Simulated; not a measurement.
**B2Ru: the effect of functional**

B2Ru:

```
CELL_PARAMETERS angstrom
2.86500 0.00000 0.00000
0.00000 4.64500 0.00000
0.00000 0.00000 4.04500
ATOMIC_POSITIONS crystal
Ru 0.50000 0.50000 0.15080
Ru 0.00000 0.00000 0.84920
B 0.50000 0.69100 0.63900
B 0.50000 0.30900 0.63900
B 0.00000 0.19100 0.36100
B 0.00000 0.80900 0.36100
```

Alike in all runs:

* Program: an electronic-structure code
* Task: band structure
* Potentials or basis: built-in PAW
* k mesh: 9 × 6 × 7
* Occupations: fermi-dirac, width 0.05 eV
* Spin: no spin polarisation

| functional | cutoff | pressure (GPa) | largest force (eV/Å) |
| --- | --- | --- | --- |
| LDA | 420 eV (not typed: the program's choice for these potentials) | -10.5 | 0.46 |
| PBEsol | 420 eV (not typed: the program's choice for these potentials) | ? | ? |
| r2SCAN | 500 eV (not typed: the program's choice for these potentials) | -1.0 | 0.48 |

Problem. What does the run with functional PBEsol give?

Solution. Pressure -4.7 GPa; largest force 0.49 eV/Å.

Caveats: the PAW data sets come from PBE, with cores solved anew for the run's functional, which leaves a small shift of forces and pressure.

Wall times with 6 atoms in the input: PBEsol band structure, 31 s; LDA band structure, 35 s; r2SCAN band structure, 50 s. They ran on 2 threads of Intel Xeon at 2.5 GHz (Skylake/Cascade Lake). Each time covers all that its run computed. The hosts were shared, so the times are rough. The program was a development build.
